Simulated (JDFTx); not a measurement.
The system is TiH2.

```xyz
3
Lattice="-1.5965 1.5965 2.1335 1.5965 -1.5965 2.1335 1.5965 1.5965 -2.1335" Properties=species:S:1:pos:R:3 pbc="T T T"
Ti   -0.0266   -0.0150    0.0369
H     1.5928    0.0201    1.1053
H     0.0207    1.6007    1.0660
```

The cell isn't the ideal one: atoms moved at random, drawn with an rms of 0.05 Å.

Below is the output of JDFTx 1.7.0 (patched build) for this cell. Logs are shortened: lines on timing, memory, paths and dates and some standing lists are left out, and cuts for length are marked.

```text
*************** JDFTx 1.7.0 (patched build) ***************

Input parsed successfully to the following command list (including defaults):
[... the input with its defaults ...]

---------- Setting up symmetries ----------

Found 16 point-group symmetries of the bravais lattice
Found 1 space-group symmetries with basis
Applied RMS atom displacement 0 bohrs to make symmetries exact.

---------- Initializing the Grid ----------
R =
[     -3.01695      3.01695      3.01695  ]
[      3.01695     -3.01695      3.01695  ]
[      4.03173      4.03173     -4.03173  ]
unit cell volume = 146.787
G =
[ -3.28935e-17    1.04131   0.779217  ]
[    1.04131 -3.28935e-17   0.779217  ]
[    1.04131    1.04131 2.7632e-17  ]
Minimum fftbox size, Smin = [  36  36  36  ]
Chosen fftbox size, S = [  36  36  36  ]

---------- Exchange Correlation functional ----------
Initalized PBE GGA exchange.
Initalized PBE GGA correlation.

---------- Setting up pseudopotentials ----------
Width of ionic core gaussian charges (only for fluid interactions / plotting) set to 0

Reading pseudopotential file 'pseudo/Ti.upf':
  'Ti' pseudopotential, 'PBE' functional
  Generated using ONCVPSP code by D. R. Hamann
  12 valence electrons, 4 orbitals, 6 projectors, 1001 radial grid points, with lMax = 2
    3S    l: 0   occupation:  2.0   eigenvalue: -2.301740
    3P    l: 1   occupation:  6.0   eigenvalue: -1.428110
    3D    l: 2   occupation:  2.0   eigenvalue: -0.156511
    4S    l: 0   occupation:  2.0   eigenvalue: -0.164159
  Core radius for overlap checks: 1.61 bohrs.

Reading pseudopotential file 'pseudo/H.upf':
  'H' pseudopotential, 'PBE' functional
  Generated using ONCVPSP code by D. R. Hamann
  1 valence electrons, 1 orbitals, 3 projectors, 1001 radial grid points, with lMax = 1
    1S    l: 0   occupation:  1.0   eigenvalue: -0.238602
  Core radius for overlap checks: 0.96 bohrs.

Initialized 2 species with 3 total atoms.

[... 30 lines left out ...]
LCAOMinimize: Iter:   4  F: -59.4945464252522740  |grad|_K:  6.194e-08  alpha:  7.711e-01  linmin:  2.355e-04  cgtest: -7.611e-04
LCAOMinimize: Converged (|Delta F|<1.000000e-06 for 2 iters).

-------- Electronic minimization -----------
Will mix electronic density at each iteration.
	FillingsUpdate:  mu: +0.475343698  nElectrons: 14.000000
	FillingsUpdate:  mu: +0.465856747  nElectrons: 14.000000
SCF: Cycle:  0   F: -59.525679508230041   dF: -3.113e-02   |Residual|: 9.220e-02   |deigs|: 7.931e-02
	FillingsUpdate:  mu: +0.444089952  nElectrons: 14.000000
SCF: Cycle:  1   F: -59.534180682785127   dF: -8.501e-03   |Residual|: 3.127e-02   |deigs|: 2.628e-02
	FillingsUpdate:  mu: +0.440184844  nElectrons: 14.000000
SCF: Cycle:  2   F: -59.534362257097833   dF: -1.816e-04   |Residual|: 1.387e-02   |deigs|: 4.504e-03
	FillingsUpdate:  mu: +0.439549749  nElectrons: 14.000000
SCF: Cycle:  3   F: -59.534375559370957   dF: -1.330e-05   |Residual|: 1.408e-03   |deigs|: 8.733e-04
	FillingsUpdate:  mu: +0.439048652  nElectrons: 14.000000
SCF: Cycle:  4   F: -59.534377720966205   dF: -2.162e-06   |Residual|: 8.338e-04   |deigs|: 5.729e-04
	FillingsUpdate:  mu: +0.439294810  nElectrons: 14.000000
SCF: Cycle:  5   F: -59.534378358356491   dF: -6.374e-07   |Residual|: 2.957e-04   |deigs|: 3.068e-04
	FillingsUpdate:  mu: +0.439222069  nElectrons: 14.000000
SCF: Cycle:  6   F: -59.534378506748034   dF: -1.484e-07   |Residual|: 4.088e-05   |deigs|: 9.334e-05
	FillingsUpdate:  mu: +0.439224344  nElectrons: 14.000000
SCF: Cycle:  7   F: -59.534378525027876   dF: -1.828e-08   |Residual|: 1.380e-05   |deigs|: 2.382e-05
	FillingsUpdate:  mu: +0.439223646  nElectrons: 14.000000
SCF: Cycle:  8   F: -59.534378529569523   dF: -4.542e-09   |Residual|: 3.095e-06   |deigs|: 2.363e-05
	FillingsUpdate:  mu: +0.439223647  nElectrons: 14.000000
SCF: Cycle:  9   F: -59.534378530283490   dF: -7.140e-10   |Residual|: 4.026e-06   |deigs|: 2.563e-05
SCF: Converged (|Delta E|<1.000000e-08 for 2 iters).

Setting wave functions to eigenvectors of Hamiltonian
Converging empty states (this may take a while): |deigs|: 3.417e-04

# Stress tensor in Cartesian coordinates [Eh/a0^3]:
[  6.23384e-05  7.11823e-07 -1.60768e-05  ]
[  7.11823e-07 -5.94407e-06 -1.17833e-05  ]
[ -1.60768e-05 -1.17833e-05  3.49262e-05  ]

# Ionic positions in lattice coordinates:
ion Ti   0.003937000000000   0.000304000000000  -0.013044000000000 1
ion H   0.265315000000000   0.757879000000000   0.505131000000000 1
ion H   0.751140000000000   0.256316000000000   0.507805000000000 1

# Forces in Cartesian coordinates:
force Ti   0.005123100790557   0.004605088377847  -0.002798732291022 1
force H  -0.001444571265696  -0.003116690133162  -0.001006268687217 1
force H  -0.003677695538926  -0.001489437986957   0.003804306939822 1

# Energy components:
   Eewald =      -42.4008795894816117
       EH =       13.0020779686157866
     Eloc =      -46.7571563774193137
      Enl =        0.3705453114152164
      Exc =       -9.4931620882327401
 Exc_core =        1.0417985654920365
       KE =       24.7028078338697945
-------------------------------------
     Etot =      -59.5339683757408409
       TS =        0.0004101545426472
-------------------------------------
        F =      -59.5343785302834902

IonicMinimize: Iter:   0  F: -59.534378530283490  |grad|_K:  3.305e-03
IonicMinimize: None of the convergence criteria satisfied after 0 iterations.

#--- Lowdin population analysis ---
# oxidation-state Ti +0.540
# oxidation-state H -0.229 -0.229

Dumping 'run.eigStats' ...
	eMin: -1.664969 at state 0 ( [ +0.000000 +0.000000 +0.000000 ] spin 0 )
	HOMO: +0.439074 at state 493 ( [ +0.250000 -0.166667 -0.083333 ] spin 0 )
	mu  : +0.439226
	LUMO: +0.439251 at state 360 ( [ +0.166667 -0.083333 -0.166667 ] spin 0 )
	eMax: +1.014097 at state 85 ( [ +0.083333 +0.000000 -0.083333 ] spin 0 )
	HOMO-LUMO gap: +0.000177
	Optical gap  : +0.006501 at state 253 ( [ +0.166667 +0.166667 -0.083333 ] spin 0 )
Done!
```

Write the input and the command behind it.

Single point with PBE, no spin polarisation. The files as run (others can give the same):

TiH2.in
```
lattice \
   -3.0169477580     3.0169477580     3.0169477580 \
    3.0169477580    -3.0169477580     3.0169477580 \
    4.0317306869     4.0317306869    -4.0317306869
coords-type Lattice
ion Ti     0.0039370000     0.0003040000    -0.0130440000 1
ion H      0.2653150000     0.7578790000     0.5051310000 1
ion H      0.7511400000     0.2563160000     0.5078050000 1

ion-species pseudo/Ti.upf
ion-species pseudo/H.upf
elec-cutoff 42
elec-ex-corr gga-PBE
kpoint-folding 12 12 12
elec-smearing Fermi 0.0018374661
elec-n-bands 13
electronic-SCF nIterations 100 energyDiffThreshold 1e-08
electronic-minimize nIterations 30 energyDiffThreshold 1e-7
converge-empty-states yes
forces-output-coords Cartesian

dump-name run.$VAR
dump End Ecomponents EigStats BandEigs Kpoints Forces Stress
```

Potentials or basis: PseudoDojo-SR-PBE-0.5-standard.
Launch:
```console
$ jdftx -c 1 -i TiH2.in -o TiH2.out
```

Cost: the PBE single point behind this (3 atoms in its input) took 10 min on one thread of Arm Neoverse V2. The host was shared, so the time is rough.
